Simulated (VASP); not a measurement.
Input of a VASP 6.6.1 run:

Contents of INCAR:

```
  ALGO = Fast
  EDIFF = 1E-8
  ENCUT = 520
  GGA = PS
  IBRION = 8
  ISIF = 2
  ISMEAR = 0
  LASPH = T
  LCHARG = F
  LEPSILON = T
  LREAL = F
  LWAVE = F
  NELM = 60
  PREC = Accurate
  SIGMA = 0.02
```

Contents of KPOINTS:

```
k-points
0
Gamma
  7 7 4
```

POSCAR

```
MgTe
1.0
    4.5200000000      0.0000000000      0.0000000000
   -2.2600000000      3.9144348251      0.0000000000
    0.0000000000      0.0000000000      7.3300000000
Te Mg
2 2
Direct
    0.6666666667      0.3333333333      0.8850000000
    0.3333333333      0.6666666667      0.3850000000
    0.6666666667      0.3333333333      0.5000000000
    0.3333333333      0.6666666667      0.0000000000
```

Potentials or basis: VASP PAW PBE potentials, release 64 (Te, Mg).

Launch:

```bash
$ cat potpaw_PBE.64/Te/POTCAR potpaw_PBE.64/Mg/POTCAR > POTCAR
$ mpirun -np 1 vasp_std > vasp.out
```

Task: Estimate the electronic dielectric tensor (diagonal).

Result: 5.60, 5.60, 5.74.

Task: Predict the Born charges (mean of the diagonal).

Result: Te -1.90; Mg +1.90 e.

Task: Estimate the highest phonon frequency at Γ, LO-TO splitting left out.

Result: 262 cm⁻¹.

Task: What does it give for the band gap on the k mesh?

Result: 2.44 eV, direct.

Born effective charge tensors (e):
atom 1, Te
```
-1.88  0.00  0.00
 0.00 -1.88  0.00
 0.00  0.00 -1.95
```
atom 2, Te
```
-1.88  0.00  0.00
 0.00 -1.88  0.00
 0.00  0.00 -1.95
```
atom 3, Mg
```
1.88 0.00 0.00
0.00 1.88 0.00
0.00 0.00 1.95
```
atom 4, Mg
```
1.88 0.00 0.00
0.00 1.88 0.00
0.00 0.00 1.95
```

Caveat: spin-orbit coupling is left out, which moves the levels of the heavy elements.

Run time: the VASP run behind this (4 atoms in its input) took 10 min (wall time) on one MPI rank of Intel Xeon Platinum 8488C (Sapphire Rapids). The host was shared with other jobs, which can slow a run.
